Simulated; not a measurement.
The system is NiI2.

```
I Ni
1.0
     1.94600    1.12352    6.54467
    -1.94600    1.12352    6.54467
     0.00000   -2.24705    6.54467
I Ni
2 1
Cartesian
  0.0000 0.0000 14.7255
  0.0000 0.0000 4.9085
  0.0000 0.0000 0.0000
```

| Property | Result |
| --- | --- |
| Program | unnamed code |
| Task | relaxation of cell and atoms |
| Functional | PBE |
| Dispersion | D3(BJ) |
| Potentials or basis | built-in PAW |
| Cutoff | 420 eV (not typed: the program's choice for these potentials) |
| k mesh | 8 × 8 × 8 |
| Occupations | fermi-dirac, width 0.05 eV |
| Spin | collinear spin, ferromagnetic start |
| Starting moments | [0.0, 0.0, 1.0] μB |

At the start: volume 28.62 Å³/atom.

Q: How do energy, volume and symmetry change on relaxing?

A: It ends after 6 steps and the volume is 28.35 Å³/atom (-0.9 %); space group R-3m (No. 166, to 0.05 Å); moment 1.97 μB per cell.

Step by step:
| step | energy change (eV) | largest force (eV/Å) | volume (Å³) |
| --- | --- | --- | --- |
| 1 | 0.0000 | 0.7971 | 85.85 |
| 2 | -0.0573 | 0.5602 | 87.03 |
| 3 | -0.0996 | 0.0535 | 85.67 |
| 4 | -0.1003 | 0.0069 | 85.23 |
| 5 | -0.1004 | 0.0001 | 85.05 |
| 6 | -0.1002 | 0.0001 | 85.05 |

Final structure:
```
I Ni
1.0
     1.94994    1.12580    6.45742
    -1.94994    1.12580    6.45742
     0.00000   -2.25160    6.45742
I Ni
2 1
Direct
  0.74460 0.74460 0.74460
  0.25540 0.25540 0.25540
  0.00000 0.00000 0.00000
```

Caveat: the plane-wave basis is chosen anew once the cell has moved, so the energies of steps on either side of that aren't comparable.

Timing: the PBE+D3(BJ) cell relaxation behind this (3 atoms in its input) needed 25 s on 2 threads of AMD EPYC 9R45 (Zen 5), with a peak memory of 0.64 GiB. The command was `dft run input.yaml --threads 2 --pin off --max-ram 5632MiB --backend cpu --events-out ev --progress --plain --runs-dir out`. The host was shared, so the time is rough. The program was a development build.
